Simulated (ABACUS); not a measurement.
The system is CrB2.

```
Cr B
1.0
     2.97000    0.00000    0.00000
    -1.48500    2.57210    0.00000
     0.00000    0.00000    3.07000
Cr B
1 2
Direct
  0.00000 0.00000 0.00000
  0.66667 0.33333 0.50000
  0.33333 0.66667 0.50000
```

* Program: ABACUS 3.10.1
* Task: single point
* Functional: PBEsol
* Potentials or basis: PseudoDojo NC SR 0.4.1 PBEsol standard
* Cutoff: 1293 eV
* Density cutoff: 5170 eV
* Basis: plane waves
* k mesh: 10 × 10 × 9
* Occupations: fermi-dirac, width 0.05 eV
* Spin: collinear spin, ferromagnetic start
* Starting moments: [3.0, 0.0, 0.0] μB

On this cell: pressure -9.6 GPa; largest force under 0.003 eV/Å; net moment 1.33 μB per cell; band gap on the k mesh none (metal or under the smearing width).

The same run follows on a disturbed copy (atoms moved at random, drawn with an rms of 0.05 Å):

```xyz
3
Lattice="2.9700 0.0000 0.0000 -1.4850 2.5721 0.0000 0.0000 0.0000 3.0700" Properties=species:S:1:pos:R:3 pbc="T T T"
Cr   -0.0009    0.0522    0.0087
B     1.4756    0.8775    1.4885
B     0.0186    1.6813    1.5774
```

Problem. What does the disturbed cell give?

Solution. The energy (extrapolated to zero smearing) moves by +22.3 meV/atom; pressure -8.7 GPa; largest force 1.330 eV/Å; net moment 1.33 μB per cell; band gap on the k mesh none (metal or under the smearing width).

Forces in eV/Å, atoms in the order of the input:
```
Cr   0.039 -0.559 -0.088
B    0.530 -0.576  0.485
B   -0.569  1.135 -0.396
```

Stress tensor (GPa, compression positive):
```
 -4.78  -1.63   0.02
 -1.63  -9.08  -0.06
  0.02  -0.06 -12.25
```

Caveats: a cell with one magnetic atom can't hold antiferromagnetic order, which such compounds often take.

Cost: of two timed runs behind this (PBEsol single point; inputs of 3 atoms), the shorter took 62 s of wall time and the longer 4.5 min, on 4 MPI ranks of Intel Xeon Platinum 8259CL (Skylake/Cascade Lake). Launch command: `OMP_NUM_THREADS=1 mpirun -np 4 abacus > log`. The hosts were shared with other jobs.
